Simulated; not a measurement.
Crystal: TiOs.

```
Os Ti
1.0
     3.08000    0.00000    0.00000
     0.00000    3.08000    0.00000
     0.00000    0.00000    3.08000
Os Ti
1 1
Cartesian
  0.0000 0.0000 0.0000
  1.5400 1.5400 1.5400
```

```yaml
Program: an electronic-structure code
Task: relaxation of cell and atoms
Functional: PBEsol
Dispersion: D4
Potentials_or_basis: built-in PAW
Cutoff: "420 eV (not typed: the program's choice for these potentials)"
k_mesh: 9 × 9 × 9
Occupations: fermi-dirac, width 0.05 eV
Spin: no spin polarisation
```

At the start: volume 14.61 Å³/atom.

Problem. How do energy, volume and symmetry change on relaxing?

Solution. It ends after 4 steps and the volume is 14.19 Å³/atom (-2.9 %); space group Pm-3m (No. 221, to 0.05 Å).

The path:
| step | energy change (eV) | largest force (eV/Å) | volume (Å³) |
| --- | --- | --- | --- |
| 1 | 0.0000 | 0.0000 | 29.22 |
| 2 | -0.0196 | 0.0000 | 28.44 |
| 3 | -0.0197 | 0.0000 | 28.39 |
| 4 | -0.0194 | 0.0000 | 28.39 |

Final structure:
```
Os Ti
1.0
     3.05046    0.00000    0.00000
     0.00000    3.05046    0.00000
     0.00000    0.00000    3.05046
Os Ti
1 1
Cartesian
  0.0000 0.0000 0.0000
  1.5252 1.5252 1.5252
```

Caveat: the plane-wave basis is chosen anew once the cell has moved, so the energies of steps on either side of that aren't comparable; pairwise dispersion overbinds metals, which lowers pressure and volume; the PAW data sets come from PBE, with cores solved anew for the run's functional, which leaves a small shift of forces and pressure.

Run time: the PBEsol+D4 cell relaxation behind this (2 atoms in its input) took 5.2 s (wall time) on 2 threads of Arm Neoverse V1, with a peak memory of 0.32 GiB. Command: `dft run input.yaml --threads 2 --pin off --max-ram 5632MiB --backend cpu --events-out ev --progress --plain --runs-dir out`. The host was shared, so the time is rough. The program was a development build.
